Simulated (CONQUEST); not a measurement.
SnS under changes of volume

One of the cells (34.810 Å³/atom); the others are scaled copies at fixed shape and fractional positions:

```
Sn S
1.0
     4.61761    0.00000    0.00000
     0.00000    4.61761    0.00000
     0.00000    0.00000    6.53028
Sn S
2 2
Direct
  0.00000 0.00000 0.00000
  0.50000 0.50000 0.50000
  0.00000 0.50000 0.75000
  0.50000 0.00000 0.25000
```

Measurements of this composition are mostly on another form, of space group No. 62.

| Property | Result |
| --- | --- |
| Program | CONQUEST 1.3 |
| Functional | PBEsol |
| Potentials or basis | PseudoDojo NC PBEsol, DZP, grid of 48 × 48 × 64 points |
| k mesh | 6 × 6 × 4 |
| Occupations | fermi-dirac, width 0.05 eV |
| Spin | no spin polarisation |

```tsv
volume (Å³/atom)	energy over the lowest point (meV/atom)	pressure (GPa)
32.722	1.86	0.8
33.418	0.00	0.0
34.114	1.34	-0.7
34.810	5.87	-1.4
35.506	13.18	-2.0
36.203	?	?
36.899	35.03	-3.1
```

Problem. What does the run at 36.203 Å³/atom give?

Solution. Energy over the lowest point 22.91 meV/atom; pressure -2.6 GPa.

Worked out: A Birch-Murnaghan fit of order 3 (a polynomial in V^(-2/3)) to the other rows has its minimum at 33.46 Å³/atom with B0 = V·E''(V) = 37 GPa and B' = 3.7. It gives 22.96 meV/atom at 36.203 Å³/atom, against the run's 22.91, and -dE/dV = -2.5 GPa, against -2.6.

Energies are extrapolated to zero smearing.

Caveats: the basis of atomic orbitals isn't converged, which shifts pressures, moduli and gaps; the run breaks the cell's symmetry a little (some runs).

Cost: 7 timed runs behind this (PBEsol equation of state) took 29 to 35 s of wall time each (median 33 s), on one thread of Intel Xeon 6975P-C (Granite Rapids). Launch command: `OMP_NUM_THREADS=1 Conquest`. The hosts were shared with other jobs.
